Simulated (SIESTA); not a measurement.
## TiMo under changes of volume

One of the cells (16.309 Å³/atom); the others are scaled copies at fixed shape and fractional positions:

```
Mo Ti
1.0
     1.60413   -2.37606    0.00000
     1.60413    2.37606    0.00000
     0.00000    0.00000    4.27887
Mo Ti
1 1
Direct
  0.00000 0.00000 0.00000
  0.50000 0.50000 0.50000
```

The cell comes from a database or a generator and needn't be the stable form of this composition.

```yaml
Program: SIESTA 5.4.2
Functional: PBE
Potentials_or_basis: PseudoDojo 0.4 standard (PBE files)
Basis: DZP (energy shift 0.003 Ry; two zetas on semicore shells)
Grid_cutoff: 800 Ry
Energy_shift: 0.003 Ry
k_mesh: 10 × 10 × 6
Occupations: fermi-dirac, width 0.05 eV
Spin: no spin polarisation
```

```csv
volume (Å³/atom),energy over the lowest point (meV/atom),pressure (GPa)
15.030,40.50,13.8
15.350,17.91,9.1
15.669,4.26,4.8
16.309,0.00,-2.4
16.629,8.19,-5.6
16.948,?,?
```

Task: What does the run at 16.948 Å³/atom give?

Result: Energy over the lowest point 22.46 meV/atom; pressure -8.5 GPa.

Worked out: A Birch-Murnaghan fit of order 3 (a polynomial in V^(-2/3)) to the other rows has its minimum at 16.08 Å³/atom with B0 = V·E''(V) = 178 GPa and B' = 3.8 at fixed shape and positions, which overstates the stiffness. It gives 22.33 meV/atom at 16.948 Å³/atom, against the run's 22.46, and -dE/dV = -8.5 GPa, against -8.5.

Energies are extrapolated to zero smearing.

Caveats: the basis of atomic orbitals isn't converged, which shifts pressures, moduli and gaps.

Run times: 6 timed runs behind this (PBE single point; inputs of 2 atoms) took 1.9 to 2.2 min of wall time each (median 2 min), on one thread of Arm Neoverse V1. Launch command of the longest: `siesta < TiMo.fdf > TiMo.out 2>&1`. The hosts were shared with other jobs.
